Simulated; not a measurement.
# MoC: checking dH/dP = V

Level of theory: DFT PBE, scalar-relativistic, plane waves, PAW. Settings: 420 eV cutoff, 18×18×14 k-mesh, Gaussian smearing of 0.10 eV, no spin polarisation.

Starting point, cell and atoms relaxed:

```
Mo C
1.0
     2.91644    0.00000    0.00000
    -1.45822    2.52572    0.00000
     0.00000    0.00000    2.82400
Mo C
1 1
Direct
  0.00000 0.00000 0.00000
  0.33333 0.66667 0.50000
```

Cell and atoms were relaxed at each target pressure within the start's symmetry (P-6m2), at zero temperature; other phases can be more stable under pressure. H = E + PV with P the target; E is the free energy at the smearing used, whose derivative the pressure is, per atom and counted from zero pressure.

```tsv
P (GPa)	V (Å³/atom)	E − E0 (meV)	H − H0 (meV)
0	10.401	0.0	0.0
2	10.342	0.4	129.5
5	10.256	2.2	322.3
10	10.122	8.5	640.3
20	9.877	31.2	1264.2
40	9.462	108.0	2470.3
```

**Question.** Thermodynamics gives dH/dP = V along a relaxed path. Integrate V over P by the trapezoid rule and compare with the computed enthalpies.

**Answer.** With 1 eV/Å³ = 160.22 GPa, each step adds the mean volume times ΔP / 160.22:
| P (GPa) | ∫V dP (meV) | H − H0 (meV) | difference (meV) |
| --- | --- | --- | --- |
| 2 | 129.5 | 129.5 | 0.0 |
| 5 | 322.3 | 322.3 | 0.0 |
| 10 | 640.3 | 640.3 | 0.0 |
| 20 | 1264.4 | 1264.2 | 0.2 |
| 40 | 2471.5 | 2470.3 | 1.2 |

V(P) curves upward, so the trapezoid rule runs high; integrating a smooth curve through the same points puts that excess at about 1.0 meV at 40 GPa, against the 1.2 meV found.

**Question.** At 40 GPa, how much of the enthalpy change is stored energy and how much is the PV term?

**Answer.** E rises by 108 meV/atom and PV is 40 × 9.462 / 160.22 = 2362 meV/atom, so PV makes 96 % of ΔH. So between rival structures at high pressure a small difference in volume can outweigh the difference in energy: 1 % of this volume is worth 23.6 meV/atom at this pressure.

**Question.** What bulk modulus do the lowest pressures give, and how is the compression shared among the axes?

**Answer.** From the pressures that the runs reached, -2.02 GPa (10.463 Å³) and 2.00 GPa (10.342 Å³), B = −ΔP/Δln V = 4.02 / 0.0116 = 346 GPa, a mean over that range. The linear compressibilities −Δln(length)/ΔP are 1.06 along a, 1.06 along b, 0.77 along c (in TPa⁻¹). With fixed angles they add up to 1/B: 2.89 against 2.89. Softest: a and b, at 37 % of the volume change per axis.

Cost: 7 of the runs behind this (inputs of 2 atoms) needed 42 to 72 s of wall time each (median 51 s), on one thread (processor not recorded). Among them: PBE cell relaxation, 55 s. The program was a development build.
